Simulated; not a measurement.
Single points with PBEsol, PAW, spin-restricted, at the geometries given.

Problem. Rank them by pressure, from most stretched to most compressed.
A.
Ca3GeN (420 eV, 6×6×6 mesh on the cell that ran, as a rule the primitive one, cold 0.0386 eV)
```
N Ge Ca
1.0
     4.73458    0.00000    0.00000
     0.00000    4.73458    0.00000
     0.00000    0.00000    4.73458
N Ge Ca
1 1 3
Direct
  0.50000 0.50000 0.50000
  0.00000 0.00000 0.00000
  0.00000 0.50000 0.50000
  0.50000 0.00000 0.50000
  0.50000 0.50000 0.00000
```
B.
ThSb (420 eV, 9×9×9 mesh on the cell that ran, as a rule the primitive one, fermi-dirac 0.0163 eV)
```cif
data_structure
_symmetry_space_group_name_H-M 'Fm-3m'
_symmetry_Int_Tables_number 225
_cell_length_a 6.3451
_cell_length_b 6.3451
_cell_length_c 6.3451
_cell_angle_alpha 90.000
_cell_angle_beta 90.000
_cell_angle_gamma 90.000
_cell_volume 255.46
loop_
_atom_site_label
_atom_site_type_symbol
_atom_site_symmetry_multiplicity
_atom_site_Wyckoff_symbol
_atom_site_fract_x
_atom_site_fract_y
_atom_site_fract_z
_atom_site_occupancy
Th1 Th 4 a 0.00000 0.00000 0.00000 1
Sb1 Sb 4 b 0.50000 0.00000 0.00000 1
```
C.
InP (420 eV, 10×10×10 mesh on the cell that ran, as a rule the primitive one, fermi-dirac 0.1 eV)
```cif
data_structure
_symmetry_space_group_name_H-M 'Fm-3m'
_symmetry_Int_Tables_number 225
_cell_length_a 5.6648
_cell_length_b 5.6648
_cell_length_c 5.6648
_cell_angle_alpha 90.000
_cell_angle_beta 90.000
_cell_angle_gamma 90.000
_cell_volume 181.78
loop_
_atom_site_label
_atom_site_type_symbol
_atom_site_symmetry_multiplicity
_atom_site_Wyckoff_symbol
_atom_site_fract_x
_atom_site_fract_y
_atom_site_fract_z
_atom_site_occupancy
P1 P 4 b 0.50000 0.00000 0.00000 1
In1 In 4 a 0.00000 0.00000 0.00000 1
```

Solution. C (-7.1 GPa), B (-2.0 GPa), A (0.8 GPa).

Origins: ThSb, a known structure type with other elements, at an estimated volume; Ca3GeN, a database entry at a rescaled volume; InP, a database entry at a rescaled volume. Caveats for one or more cells: many states at the Fermi level without spin polarisation, so a magnetic state may lie lower.

Timing: 3 timed runs behind this (inputs of 2 to 5 atoms) needed 11 to 33 s of wall time each, on one thread (processor not recorded). The program was a development build.
